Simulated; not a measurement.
**Spin–orbit splittings in ZrOs**

```xyz
2
Lattice="3.2765 0.0000 0.0000 0.0000 3.2765 0.0000 0.0000 0.0000 3.2765" Properties=species:S:1:pos:R:3 pbc="T T T"
Zr    1.6382    1.6382    1.6382
Os    0.0000    0.0000    0.0000
```

Atoms are numbered in the order listed.

The cell is the one relaxed in the Materials Project (mp-11541), not relaxed further here; entries there can be hypothetical.

Levels of theory: DFT, PBE, all-electron LAPW, scalar-relativistic; DFT, PBE, all-electron LAPW, Dirac equation with spin-orbit coupling.

Settings: a Γ-centred 11×11×11 k mesh, Fermi–Dirac smearing of 0.05 eV, basis error target 0.25 meV/atom, no spin polarisation.

Levels between -6 and 4 eV, each run counted from its own valence-band top where it has a gap, else its Fermi level. Scalar levels are listed once for both spins; with the coupling every spinor state is counted. Levels near the edges of the range can cross them.

(1) At Γ (0.000, 0.000, 0.000) the scalar-relativistic levels are -5.02 (×2), -1.49 (×3), 2.20 (×2). What are they with spin–orbit coupling?

(2) At X (0.000, 0.500, 0.000) the scalar-relativistic levels are -4.56, -3.41, -3.35, -1.58 (×2), -1.01, -0.61, 1.04 (×2), 1.10, 3.39. What are they with spin–orbit coupling?

(3) At M (0.500, 0.500, 0.000) the scalar-relativistic levels are -5.62, -4.83, -3.18 (×2), 0.59, 0.66, 1.24 (×2), 2.85. What are they with spin–orbit coupling?

## Answers

(1) -5.02 (×4), -1.65 (×4), -1.11 (×2), 2.27 (×4).

(2) -4.55 (×2), -3.43 (×2), -3.41 (×2), -1.84 (×2), -1.39 (×2), -0.97 (×2), -0.46 (×2), 0.92 (×2), 1.21 (×2), 1.21 (×2), 3.44 (×2).

(3) -5.61 (×2), -4.83 (×2), -3.30 (×2), -3.04 (×2), 0.60 (×2), 0.71 (×2), 0.87 (×2), 1.52 (×2), 2.93 (×2).

Of two timed runs behind this (inputs of 2 atoms), the shorter took 26 s of wall time and the longer 6.1 min, on one thread (processor not recorded). The program was a development build.
